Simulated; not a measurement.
## BeCo (Pm-3m): parallel moments

Theory: DFT, PBE, PAW with the program's default frozen-core files, scalar-relativistic.

Command: `dft run input.yaml --threads 2 --pin off --max-ram 6144MiB --backend cpu --events-out ev --progress --plain --runs-dir out`

```yaml
crystal:
  lattice:
    - [2.606, 0.0, 0.0]
    - [0.0, 2.606, 0.0]
    - [0.0, 0.0, 5.212]
  atoms:
    - { symbol: Be, position: [0.0, 0.0, 0.0] }
    - { symbol: Be, position: [0.0, 0.0, 0.5] }
    - { symbol: Co, position: [0.5, 0.5, 0.25], spin: 2.0 }
    - { symbol: Co, position: [0.5, 0.5, 0.75], spin: 2.0 }
magnetization:
  spin_polarized: true
kpoints:
  mp_grid: { grid: [11, 11, 6] }
scf:
  occupations: { method: fermi_dirac, width: 0.05 }
  lower_state_search: "off"
hamiltonian:
  xc: pbe
  pseudopotentials: { kind: paw }
output:
  forces: true
  stress: true
  eigenvalues: true
```

Log:

```
Engine: dft
Pseudopotentials: kind: paw
Pseudopotential: Be, paw, valence charge 2, recommended cutoff 420 eV (normal), Be.paw
Pseudopotential: Co, paw, valence charge 17, recommended cutoff 420 eV (normal), Co.paw
Functional definition: PBE
  parameter kappa = 0.804
  parameter beta = 0.06672455060314922
  exchange = pbe_x(kappa = kappa, mu = beta*pi^2/3)
  correlation = pbe_c(beta = beta)
Crystal: 4 atoms, lattice volume = 35.396 Å³
Basis set: ecut = 420 eV, 677 PW (Γ), exchange–correlation on 36×36×72 points (8 copies of the dense FFT grid, shifted against one another)
Bands: 26, of which v1, the nominal top of the filled ones, is band 19 counted from 1 (18 counted from 0)
Symmetry: 32 space group operations
Space group: Pm-3m (ITA 221), of the structure as read, at distance tolerance 3.3e-5 Å
Magnetic group: BNS 221.92 (UNI 1594), of the structure as read, at distance tolerance 3.3e-5 Å
k-points: 84 of 726
Non-local potential: Be, projectors of the file, l = 0: 2, l = 1: 2, l = 2: 1
Non-local potential: Co, projectors of the file, l = 0: 3, l = 1: 2, l = 2: 3, l = 3: 1
PAW form: soft (Blöchl's): semilocal exchange-correlation on the pseudo side does not see the compensation charge
PAW one-centre angular grid: Be, 110 points (default); XC on 64 Gauss nodes
PAW one-centre angular grid: Co, 590 points (default); XC on 64 Gauss nodes
Initial density: superposition of atomic densities (chi_scale 0.1, normalization cell)
Starting moments: Σ|m| = 4 μB on 2 of 4 sites
Initial wavefunctions: pseudopotential atomic-orbital guess
Functional: x = pbe(κ = 0.804, μ = 0.2195149727645171), c = pbe(β = 0.06672455060314922)
iter 1 solved again at ethr=2.39e-3 eV; its pass at ethr=3.10e-3 eV (dr2=9.08e-1 eV) is discarded
SCF iter   1: F=—  HF=-10438.594454 eV  |F-HF|=—  |Δ(HF+E_count)|=         —  Δρ=1.13e-1 (↑1.13e-1 ↓5.47e-2)  dr2=9.20e-1  dr2_m=2.19e0  M=1.885 μB ∫|m|=2.303 μB  β_m=0.30  ethr=2.39e-3  ⟨swp⟩=1.0  Hψ=23252  notcnv=0
preconditioner: auto → Kerker (q_TF=auto, 2.761 Å⁻¹)  [metal: Δε(μ)=0.001 eV  Ē_g=8.264 eV  σ=0.050 eV  W_gap=0.00  n_scr=16 (ndim 8)  ℏωp=29.3 eV  f_vac=0.000  D(μ)=4.61/eV (n_scr^D=60)]
[...]
  E_local      = -6802.550637  (includes V_loc(G=0)·N_el)
  E_nonlocal   = 917.007871
  E_hartree    = 2896.257695
  E_xc         = -359.416771
  E_vxc        = -454.502491  (∫ρ·V_xc dr)
  E_paw        = -3150.391011  (= ΣΔE_a)
  E_vpaw       = -982.479420  (= ΣTr[D̂ρ^β])
  E_aug_tail   = 0.000235  (compensation charges beyond the density's cutoff)
  E_ewald      = -4894.883795
  E_smearing   = -0.032722  (= −TS)
  E_closure    = 0.000000  (closes the sum)
  Σ components = -10439.031797   (vs F -10439.031797, Δ=0.00e0)
--- Forces (eV/Å), atoms counted from 1 ---
  atom   1  Be    -0.00000000    -0.00000000     0.00000000
  atom   2  Be     0.00000000    -0.00000000     0.00000000
  atom   3  Co     0.00000000     0.00000000     0.00000000
  atom   4  Co     0.00000000     0.00000000     0.00000000
  max |Σ_I F_I| component: 3.94e-31 eV/Å
--- Stress (GPa, compression-positive) ---
       -2.841666      -0.000000       0.000000
        0.000000      -2.841666       0.000000
        0.000000       0.000000      -2.883238
  P = ⅓ Tr σ = -2.8555 GPa (-28.555 kbar)
--- Band table (eV; the first three rows and the last of 168) ---
  k-point 0 ↑: bands = ["-80.2930", "-80.2827", "-43.6259", "-43.5273", "-43.5273", "-43.5178", "-43.5178", "-43.5149", "4.8713", "8.4483", "10.2607", "11.6314", "11.6487", "12.1088", "12.9701", "12.9701", "14.1388", "14.1388", "14.1389", "14.2352", "15.6493", "22.0420", "22.0422", "22.0422", "26.7658", "26.7658"]
  k-point 1 ↑: bands = ["-80.2924", "-80.2834", "-43.6185", "-43.5267", "-43.5267", "-43.5223", "-43.5184", "-43.5184", "5.0122", "7.8877", "10.7250", "11.6618", "11.6646", "12.0752", "13.0358", "13.0358", "14.0433", "14.0433", "14.1452", "14.2286", "15.8848", "21.2644", "22.2730", "22.2730", "26.1983", "26.1983"]
  k-point 2 ↑: bands = ["-80.2905", "-80.2853", "-43.5983", "-43.5427", "-43.5250", "-43.5250", "-43.5202", "-43.5202", "5.4271", "6.9493", "11.3248", "11.6847", "11.7461", "11.9846", "13.2222", "13.2222", "13.7988", "13.7988", "14.1628", "14.2109", "16.6566", "19.6444", "22.9224", "22.9224", "25.0552", "25.0552"]
  k-point 83 ↓: bands = ["-79.7653", "-79.7653", "-43.1217", "-43.1217", "-43.1216", "-43.1216", "-43.0721", "-43.0721", "10.5154", "10.5154", "11.4008", "11.4008", "11.4585", "11.4585", "13.5946", "13.5946", "15.1055", "15.1055", "16.3519", "16.3519", "16.9775", "16.9775", "21.2292", "21.2292", "21.8643", "21.8643"]
```

Site moments (μB): Be1 -0.02, Be2 -0.02, Co3 0.43, Co4 0.43. Cell moment 0.80 μB.

The magnetic group in the log treats spin as a scalar label, without spin–orbit coupling.

The runs typed with the search for lower states off end where their start leads. The magnetic state is the one that this cell and start allow. It needn't be the compound's measured order, which may need a larger cell or be absent.

It took 6.6 s on 2 threads of Arm Neoverse V2, on a shared host, peak memory 0.38 GiB.
